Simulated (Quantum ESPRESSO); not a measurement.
## HgI2 under changes of volume

One of the cells (40.746 Å³/atom); the others are scaled copies at fixed shape and fractional positions:

```xyz
6
Lattice="2.3668 -3.7041 0.0000 2.3668 3.7041 0.0000 0.0000 0.0000 13.9430" Properties=species:S:1:pos:R:3 pbc="T T T"
Hg    2.3668    1.1750    7.0259
Hg    2.3668   -1.1750    0.0544
I     2.3668   -0.6897    5.1742
I     2.3668    0.6897   12.1457
I     2.3668    3.0418    8.8789
I     2.3668   -3.0418    1.9074
```

- Program: Quantum ESPRESSO 7.5
- Functional: PBEsol
- Potentials or basis: GBRV 1.5 PBEsol
- Cutoff: 612 eV
- Density cutoff: 4898 eV
- k mesh: 7 × 7 × 2
- Occupations: fermi-dirac, width 0.05 eV
- Spin: no spin polarisation

```tsv
volume (Å³/atom)	energy over the lowest point (meV/atom)	pressure (GPa)	gap on the mesh (eV)
38.301	12.71	1.9	2.07
39.116	?	?	?
39.931	0.88	0.5	2.04
40.746	0.00	-0.1	2.03
41.561	1.94	-0.6	2.01
42.376	6.38	-1.1	1.99
43.191	13.01	-1.5	1.96
```

Question: What does the run at 39.116 Å³/atom give?

Answer: Energy over the lowest point 4.98 meV/atom; pressure 1.2 GPa; gap on the mesh 2.06 eV.

Worked out: A Birch-Murnaghan fit of order 3 (a polynomial in V^(-2/3)) to the other rows has its minimum at 40.58 Å³/atom with B0 = V·E''(V) = 28 GPa and B' = 5.3 at fixed shape and positions, which overstates the stiffness. It gives 4.97 meV/atom at 39.116 Å³/atom, against the run's 4.98, and -dE/dV = 1.1 GPa, against 1.2. A parabola through the other rows of the gap, of slope -0.573 eV per unit of ln V there, gives 2.06 eV, against the run's 2.06.

Energies are extrapolated to zero smearing.

Caveats: spin-orbit coupling is left out, which moves the levels of the heavy elements; an odd mesh through Γ misses points on the zone boundary, where band edges often lie; this functional lacks dispersion, which binds the layers, so the pressure and a relaxed spacing across them are unreliable.

Cost: 7 timed runs behind this (PBEsol single point; inputs of 6 atoms) needed 75 s to 1.7 min of wall time each (median 83 s), on 2 MPI ranks of Intel Xeon 6975P-C (Granite Rapids). Launch command: `OMP_NUM_THREADS=1 mpirun -n 2 pw.x -nk 2 -in pw.in > pw.out`. The hosts were shared, so the times are rough.
